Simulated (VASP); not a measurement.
Here is a VASP 6.6.1 calculation.

INCAR

```
SYSTEM = GaAs
PREC     = Accurate       ! precision mode
ENCUT    = 520            ! plane-wave cutoff, eV
EDIFF    = 1E-6           ! SCF threshold, eV
ISMEAR   = 0              ! smearing method
SIGMA    = 0.1            ! smearing width, eV
LREAL    = .False.        ! projectors in reciprocal space
LASPH    = .True.         ! aspherical terms in the spheres
NELM     = 100            ! most SCF steps
ALGO     = Fast           ! electronic algorithm
ISIF     = 2              ! what is computed and relaxed
LWAVE    = .False.        ! write WAVECAR
LCHARG   = .False.        ! write CHGCAR
GGA      = PE             ! functional
NBANDS   = 16             ! bands
```

File KPOINTS:

```
regular mesh
0
Gamma
  16 16 16
  0 0 0
```

The input POSCAR:

```
GaAs
1.0
   -2.5163606530      2.7514728490      1.5079370015
    2.5163606530     -2.7514728490      1.5079370015
    2.5163606530      2.7514728490     -1.5079370015
Ga As
1 1
Direct
    0.6222672923      0.1222672923      0.5000000000
    0.9322117077      0.9322117077      0.0000000000
```

Potentials or basis: VASP PAW PBE potentials, release 64 (Ga_d, As).

Run with:

```bash
$ cat potpaw_PBE.64/Ga_d/POTCAR potpaw_PBE.64/As/POTCAR > POTCAR
$ mpirun -np 1 vasp_std > vasp.out
```

**Question.** What does it give for the largest force?

**Answer.** 0.089 eV/Å.

**Question.** What does it give for the pressure?

**Answer.** -4.0 GPa.

**Question.** Predict the band gap on the k mesh.

**Answer.** None (metal or under the smearing width).

Stress tensor (GPa, compression positive):
```
-1.68  0.00  0.00
 0.00 -6.64  0.00
 0.00  0.00 -3.56
```

The PBE single point behind this (2 atoms in its input) needed 4.2 min of wall time on one MPI rank of Intel Xeon Platinum 8488C (Sapphire Rapids). The host was shared, so the time is rough.
